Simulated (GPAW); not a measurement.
## Ti3Al in GPAW: the effect of target pressure

Crystal: Ti3Al.

```
Ti Al
1.0
     0.00000    3.23178    3.23178
     3.23178    0.00000    3.23178
     3.23178    3.23178    0.00000
Ti Al
3 1
Direct
  0.00000 0.00000 0.00000
  0.25000 0.25000 0.25000
  0.75000 0.75000 0.75000
  0.50000 0.50000 0.50000
```

The cell comes from a database or a generator and needn't be the stable form of this composition.

Alike in all runs:

```yaml
Program: GPAW 26.7.0
Task: relaxation of cell and atoms
Functional: PBEsol
Potentials_or_basis: PAW data sets generated in the run's folder for this functional
Cutoff: 600 eV
Basis: pw
k_mesh: 7 × 7 × 7
Occupations: fermi-dirac, width 0.05 eV
Spin: no spin polarisation
```

Each run relaxes the cell or the atoms first.

```tsv
target pressure	target pressure	relaxed volume (Å³/atom)
0 GPa	-	16.13
2 GPa	2 GPa	?
5 GPa	5 GPa	15.53
10 GPa	10 GPa	15.02
20 GPa	20 GPa	14.17
30 GPa	30 GPa	13.50
```

Problem. What does the run with target pressure 2 GPa give?

Solution. Relaxed volume 15.88 Å³/atom.

Worked out: In Murnaghan's law V^(-B') rises as a straight line in P. The other rows fit best with B' = 3.3, V0 = 16.13 Å³/atom and B0 = 124 GPa, which gives 15.88 Å³/atom at 2 GPa, against the run's 15.88.

Caveats: the real-space grid changes only in steps as the cell moves; the volume moved by over 15 % at a fixed basis, so the end points are rough (some runs).

Time and hardware: 6 timed runs behind this (PBEsol cell relaxation; inputs of 4 atoms) took 2.1 to 2.5 min of wall time each (median 2.3 min), on one thread of Arm Neoverse V2. The hosts were shared with other jobs.
